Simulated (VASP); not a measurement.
# Cu2O (Cuprite) (Pn-3m) in VASP: a series of runs, part 2 of 2

VASP 6.6.1. Earlier steps stand in the parts before.

## (3) Band structure, PBE

The input, INCAR:

```
SYSTEM = Cu2O
PREC = Accurate
ENCUT = 400
EDIFF = 1E-6
ISMEAR = -1
SIGMA = 0.05
LREAL = .False.
LASPH = .True.
NELM = 100
ALGO = Normal
ISIF = 2
LWAVE = .False.
LCHARG = .False.
LMAXMIX = 4
GGA = PE
```

The input, KPOINTS:

```
regular mesh
0
Gamma
  6 6 6
  0 0 0
```

The input, POSCAR:

```
Cu2O
1.0
    4.2600000000      0.0000000000      0.0000000000
    0.0000000000      4.2600000000      0.0000000000
    0.0000000000      0.0000000000      4.2600000000
Cu O
4 2
Direct
    0.7500000000      0.2500000000      0.7500000000
    0.7500000000      0.7500000000      0.2500000000
    0.2500000000      0.7500000000      0.7500000000
    0.2500000000      0.2500000000      0.2500000000
    0.5000000000      0.5000000000      0.5000000000
    0.0000000000      0.0000000000      0.0000000000
```

The input, KPOINTS_OPT:

```
path GXMGRX,MR
20
line-mode
reciprocal
 0.0000000000  0.0000000000  0.0000000000  G
 0.0000000000  0.5000000000  0.0000000000  X

 0.0000000000  0.5000000000  0.0000000000  X
 0.5000000000  0.5000000000  0.0000000000  M

 0.5000000000  0.5000000000  0.0000000000  M
 0.0000000000  0.0000000000  0.0000000000  G

 0.0000000000  0.0000000000  0.0000000000  G
 0.5000000000  0.5000000000  0.5000000000  R

 0.5000000000  0.5000000000  0.5000000000  R
 0.0000000000  0.5000000000  0.0000000000  X

 0.5000000000  0.5000000000  0.0000000000  M
 0.5000000000  0.5000000000  0.5000000000  R
```

Potentials or basis: VASP PAW PBE potentials, release 64 (Cu, O_s).

Started as:

```bash
cat potpaw_PBE.64/Cu/POTCAR potpaw_PBE.64/O_s/POTCAR > POTCAR
mpirun -np 1 vasp_std > vasp.out
```

OUTCAR:

```text
SYSTEM = Cu2O
   PREC = Accurate
   ENCUT = 400
   EDIFF = 1E-6
   ISMEAR = -1
   LREAL = .False.
   LASPH = .True.
   NELM = 100
   ISIF = 2
   GGA = PE

 ion  position               nearest neighbor table
   1  0.750  0.250  0.750-   5 1.84   6 1.84
   2  0.750  0.750  0.250-   5 1.84   6 1.84
   3  0.250  0.750  0.750-   5 1.84   6 1.84
   4  0.250  0.250  0.250-   5 1.84   6 1.84
   5  0.500  0.500  0.500-   1 1.84   2 1.84   3 1.84   4 1.84
   6  0.000  0.000  0.000-   1 1.84   2 1.84   3 1.84   4 1.84
[... 922 lines left out ...]
  -------------------------------------------------------------------------------------
  Total        2.0084535      2.0084535      2.0084535     -0.0000000      0.0000000     -0.0000000
  in kB       41.6239770     41.6239770     41.6239770     -0.0000000      0.0000000     -0.0000000
  external PRESSURE =      41.6239770 kB  Pullay stress =       0.0000000 kB

 VOLUME and BASIS-vectors are now :
 -----------------------------------------------------------------------------
  energy-cutoff  :      400.00
  volume of cell :       77.31
      direct lattice vectors                 reciprocal lattice vectors
     4.260000000  0.000000000  0.000000000     0.234741784  0.000000000  0.000000000
     0.000000000  4.260000000  0.000000000     0.000000000  0.234741784  0.000000000
     0.000000000  0.000000000  4.260000000     0.000000000  0.000000000  0.234741784

 POSITION                                       TOTAL-FORCE (eV/Angst)
 -----------------------------------------------------------------------------------
      3.19500      1.06500      3.19500         0.000000      0.000000     -0.000000
      3.19500      3.19500      1.06500        -0.000000      0.000000     -0.000000
      1.06500      3.19500      3.19500        -0.000000     -0.000000      0.000000
      1.06500      1.06500      1.06500         0.000000     -0.000000      0.000000
      2.13000      2.13000      2.13000         0.000000     -0.000000      0.000000
      0.00000      0.00000      0.00000         0.000000     -0.000000      0.000000
 -----------------------------------------------------------------------------------
    total drift:                                0.000000      0.000000      0.000000

  FREE ENERGIE OF THE ION-ELECTRON SYSTEM (eV)
  ---------------------------------------------------
  free  energy   TOTEN  =       -27.2306945708 eV

  energy  without entropy=      -27.2306143568  energy(sigma->0) =      -27.23065446
```

Wall time 62 s (1 thread of Intel Xeon Platinum 8559C (Emerald Rapids), shared host); peak memory 0.18 GiB.

What came out:

```
Free energy             : -27.2307 eV
Pressure                : 4.2 GPa
Band gap on the k mesh  : 0.54 eV, direct
Band gap along the path : 0.54 eV, direct
```

Levels at the corners of the path, in eV from the valence-band top:
| point | band 26 | band 27 | band 28 | band 29 | band 30 | band 31 |
| --- | --- | --- | --- | --- | --- | --- |
| Γ | 0.00 | 0.00 | 0.00 | 0.54 | 1.25 | 1.25 |
| X | -1.20 | -0.39 | -0.39 | 2.27 | 2.27 | 4.24 |
| X | -1.20 | -0.39 | -0.39 | 2.27 | 2.27 | 4.24 |
| M | -1.21 | -0.65 | -0.65 | 1.93 | 1.93 | 3.86 |
| M | -1.21 | -0.65 | -0.65 | 1.93 | 1.93 | 3.86 |
| Γ | 0.00 | 0.00 | 0.00 | 0.54 | 1.25 | 1.25 |
| Γ | 0.00 | 0.00 | 0.00 | 0.54 | 1.25 | 1.25 |
| R | -0.57 | -0.57 | -0.57 | 2.46 | 2.46 | 2.46 |
| R | -0.57 | -0.57 | -0.57 | 2.46 | 2.46 | 2.46 |
| X | -1.20 | -0.39 | -0.39 | 2.27 | 2.27 | 4.24 |
| M | -1.21 | -0.65 | -0.65 | 1.93 | 1.93 | 3.86 |
| R | -0.57 | -0.57 | -0.57 | 2.46 | 2.46 | 2.46 |

## (4) For comparison

An earlier run on the cell as given: functional PBE; potentials or basis VASP PAW PBE potentials, release 64 (Cu, O); cutoff 520 eV; k mesh 6 × 6 × 6; occupations fermi-dirac, width 0.05 eV; no spin polarisation.

- Pressure: 4.0 GPa
- Band gap on the k mesh: 0.54 eV, direct

## (5) Overview

```tsv
task	potentials or basis	cutoff (eV)	gap on the mesh (eV)	pressure (GPa)
band structure	VASP PAW PBE potentials, release 64 (Cu, O_h)	900	0.54	-
band structure	VASP PAW PBE potentials, release 64 (Cu, O_s)	400	0.54	4.2
single point	VASP PAW PBE potentials, release 64 (Cu, O)	520	0.54	4.0
```

Alike in all rows: level PBE; no spin polarisation; cell as given; k mesh 6 × 6 × 6; smearing fermi-dirac 0.05 eV.

Caveats: the cutoff is under 1.25 times the usual one of these potentials, so pressure, stress and relaxed cells hold a basis-set (Pulay) error (some runs).

Absolute energies hang on the potentials; compare differences alone.

## (6) Against experiment

Step 2. Against the measured gap of Cu2O, 2.17 eV (direct; quoted in “Importance of surface oxygen vacancies for ultrafast hot carrier relaxation and transport in Cu2O”, 2021, arxiv:2103.03167), the calculated 0.54 eV is off by -1.63 eV. So large a miss can be the level of theory's own, or it may mean another phase, state or a wrong row. The value is that of PBE, without temperature or zero-point motion. Semilocal functionals fall short of measured gaps as a rule.

Step 3. Measured gap of Cu2O: 2.17 eV (direct; quoted in “Importance of surface oxygen vacancies for ultrafast hot carrier relaxation and transport in Cu2O”, 2021, arxiv:2103.03167). This calculation gives 0.54 eV (-1.63 eV). So large a miss can be the level of theory's own, or it may mean another phase, state or a wrong row. The value is that of PBE, without temperature or zero-point motion. Semilocal functionals fall short of measured gaps as a rule.
